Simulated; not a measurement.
A relaxed cell of ZnSe2 is given with its symmetry left out. The cell was found from a structure generator's guess, not taken from experiment.

These are results of an electronic-structure code, DFT PBE, scalar-relativistic, plane waves, PAW, not measurements. Cutoff 420 eV, Γ-centred mesh, Gaussian smearing, no spin polarisation.

```yaml
crystal:
  lattice:
    - [4.18118, 0.00000, 0.00000]
    - [0.00000, 9.36794, 0.00000]
    - [-0.97243, 0.00000, 4.08734]
  atoms:
    - { symbol: Zn, position: [0.54214, 0.08280, 0.80635] }
    - { symbol: Zn, position: [0.45786, 0.58280, 0.19365] }
    - { symbol: Se, position: [0.66301, 0.47246, 0.72430] }
    - { symbol: Se, position: [0.33699, 0.97246, 0.27570] }
    - { symbol: Se, position: [0.92865, 0.69469, 0.97987] }
    - { symbol: Se, position: [0.07135, 0.19469, 0.02013] }
```

Energies over the elements count from the elements' standard structures at the same level, with no fitted energy shifts.

Question: What space group does it have?

Answer: P2_1 (No. 4). Conventional cell: a = 4.181 Å, b = 9.368 Å, c = 4.201 Å, β = 103.4°. Zn has 4 Se at 2.43–2.57 Å; Se on its first site has 2 Zn at 2.43–2.54 Å and 1 Se at 2.48 Å; Se on its second site is surrounded by 2 Zn at 2.43–2.57 Å and 1 Se at 2.48 Å.

Question: What is its formation energy per atom?

Answer: −0.273 eV/atom.

Question: Is it a metal?

Answer: No, the gap on the 8×4×8 mesh is 1.03 eV.

The last run used an 8×4×8 mesh (in the run's order of axes) for its 6-atom cell and Gaussian smearing of 0.02 eV. Weakly bound directions are ill-defined at this level, which has no dispersion term. Kohn–Sham gaps at this level usually fall short of measured ones. The reference form of Se is held partly by dispersion forces, which this level lacks. This cell was reached by moving the atoms of another relaxed cell at random and relaxing again, last within the group found; it had no such test of its own. Another cell of ZnSe2 relaxed alike, in Pa-3 (a Materials Project cell), lies 56 meV/atom lower, so this cell isn't the stable form at this level.

Wall-clock times, where recorded: PBE single point (6 atoms), 6.4 s; PBE cell relaxation (3 runs, 6 to 12 atoms), 14 s to 2.8 min each. They ran on one thread of Intel Xeon 6975P-C (Granite Rapids). Launch command: `dft run input.yaml --threads 1 --pin off --max-ram 2560MiB --backend cpu --events-out ev --progress --plain --runs-dir out`. Each time covers all that its run computed. The hosts were shared, so the times are rough. The program was a development build.
